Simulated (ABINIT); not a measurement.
**BaO in ABINIT: the effect of functional**

The system is BaO.

```
CELL_PARAMETERS angstrom
0.00000 2.75000 2.75000
2.75000 0.00000 2.75000
2.75000 2.75000 0.00000
ATOMIC_POSITIONS crystal
Ba 0.00000 0.00000 0.00000
O 0.50000 0.50000 0.50000
```

Alike in all runs:

```yaml
Program: ABINIT 10.8.3 (patched build)
Task: single point
Potentials_or_basis: JTH PAW PBE v2.0
Cutoff: 762 eV
k_mesh: 8 × 8 × 8
Occupations: fermi-dirac, width 0.05 eV
Spin: no spin polarisation
```

One run gave: gap on the mesh 1.78 eV; pressure -1.6 GPa. Which functional did it use?
A. PBEsol
B. LDA
C. revPBE
D. BLYP
E. PW91

B.

```csv
functional,gap on the mesh (eV),pressure (GPa)
LDA,1.78,-1.6
PBEsol,1.81,0.8
RPBE,2.04,6.8
BLYP,2.06,7.4
AM05,1.90,1.7
revPBE,2.01,6.1
PW91,1.93,3.8
WC,1.82,0.7
```

Caveats: this set's barium file shifts pressures by 1.5 GPa and gaps by 0.1 eV against other sets; the PAW data sets were made with another functional, which shifts forces and pressure a little; spin-orbit coupling is left out, which moves the levels of the heavy elements.

A k mesh can miss the band edges.

Runs at the PBE level aren't shown here.

Time and hardware: 8 timed runs behind this (inputs of 2 atoms) took 19 to 43 s of wall time each (median 33 s), on one thread of Intel Xeon Platinum 8488C (Sapphire Rapids). Among them: LDA single point, 19 s; PBEsol single point, 43 s. The times give a sense of scale, and aren't a controlled comparison. The hosts were shared, so the times are rough.
